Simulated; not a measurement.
## Response of BaZn to small distortions

```xyz
2
Lattice="4.0785 0.0000 0.0000 0.0000 4.0785 0.0000 0.0000 0.0000 4.0785" Properties=species:S:1:pos:R:3 pbc="T T T"
Ba    0.0000    0.0000    0.0000
Zn    2.0393    2.0393    2.0393
```

Atom numbers follow the list: Ba1, Zn2.

The cell is the one relaxed in the Materials Project (mp-902), not relaxed further here; entries there can be hypothetical.

No spin–orbit coupling, which matters for the heavy atoms here.

The calculation used DFT, r2SCAN, all-electron PAW with datasets made for the crystal, scalar-relativistic.

Sampling and basis: a Γ-centred 10×10×10 k mesh, Fermi–Dirac smearing of 0.03 eV, cutoff 240 eV (chosen by the program for this cell), no spin polarisation.

The unchanged cell is at 0.02 GPa.

In a metal, stresses and small energies carry noise from the k mesh.

x, y and z are the Cartesian axes of the cell as listed; fractional coordinates follow a strain, and an engineering shear is twice the off-diagonal strain component.

(1) One change gave: energy change +2 meV/atom; stress change (xx, yy, zz, yz, xz, xy) 0.02, 0.02, 0.02, 0.36, 0.36, 0.36 GPa, compression positive. Which change was it?
A. atom 1 (Ba) moved by (0.2000, 0.0000, 0.0000) Å
B. equal xy, yz and zx engineering shear strains of -2 %
C. z strained by +2 % at fixed volume

Results:

(1) B. For z strained by +2 % at fixed volume: energy change +2 meV/atom; stress change (xx, yy, zz, yz, xz, xy) 0.30, 0.30, -0.61, 0.00, 0.00, 0.00 GPa, compression positive. For atom 1 (Ba) moved by (0.2000, 0.0000, 0.0000) Å: energy change +16 meV/atom; stress change (xx, yy, zz, yz, xz, xy) 0.11, 0.28, 0.28, 0.00, 0.00, 0.00 GPa, compression positive; change of the force on Ba1 (-0.325, 0.000, 0.000) eV/Å.

Run times: 4 timed runs behind this (inputs of 2 atoms) took 28 to 69 s of wall time each, on one thread of Arm Neoverse V2 (where recorded). Launch command of the longest: `dft run input.yaml --threads 1 --pin off --max-ram 2048MiB --backend cpu --events-out ev --progress --plain --runs-dir out`. Some hosts were shared, and the program was a development build.
